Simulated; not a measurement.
The system is Pb2Au (Anyuiite).

```
CELL_PARAMETERS angstrom
-3.65500 3.65500 2.82200
3.65500 -3.65500 2.82200
3.65500 3.65500 -2.82200
ATOMIC_POSITIONS crystal
Pb 0.33300 0.16700 0.50000
Pb 0.83300 0.33300 0.16600
Pb 0.66700 0.83300 0.50000
Pb 0.16700 0.66700 0.83400
Au 0.25000 0.25000 0.00000
Au 0.75000 0.75000 0.00000
```

```yaml
Program: an electronic-structure code
Task: single point
Functional: PBE
Potentials_or_basis: built-in PAW
Cutoff: "420 eV (not typed: the program's choice for these potentials)"
k_mesh: 6 × 6 × 6
Occupations: fermi-dirac, width 0.05 eV
Spin: no spin polarisation
```

On this cell: pressure 5.7 GPa; largest force 0.564 eV/Å; band gap on the k mesh none (metal or under the smearing width).

The same run follows on a disturbed copy (atoms moved at random, drawn with an rms of 0.05 Å):

```
CELL_PARAMETERS angstrom
-3.65500 3.65500 2.82200
3.65500 -3.65500 2.82200
3.65500 3.65500 -2.82200
ATOMIC_POSITIONS crystal
Pb 0.32889 0.16106 0.50229
Pb 0.83804 0.33226 0.16767
Pb 0.66805 0.84046 0.50354
Pb 0.17685 0.67229 0.84083
Au 0.25255 0.25581 0.00147
Au 0.75872 0.75987 0.00335
```

What changes?

The energy (extrapolated to zero smearing) moves by +1.8 meV/atom; pressure 5.7 GPa; largest force 0.675 eV/Å; band gap on the k mesh none (metal or under the smearing width).

Forces in eV/Å, atoms in the order of the input:
```
Pb  -0.307  0.370  0.216
Pb   0.606  0.294  0.035
Pb   0.261 -0.335 -0.109
Pb  -0.370 -0.545 -0.047
Au  -0.039  0.158  0.144
Au  -0.152  0.059 -0.240
```

Stress tensor (GPa, compression positive):
```
 5.38 -0.16 -0.06
-0.16  5.38  0.14
-0.06  0.14  6.45
```

Timing: of two timed runs behind this (PBE single point; inputs of 6 atoms), the shorter needed 7.1 s of wall time and the longer 42 s, on 2 threads of Arm Neoverse V1. Launch command: `dft run input.yaml --threads 2 --pin off --max-ram 5120MiB --backend cpu --events-out ev --progress --plain --runs-dir out`. The hosts were shared, so the times are rough. The program was a development build.
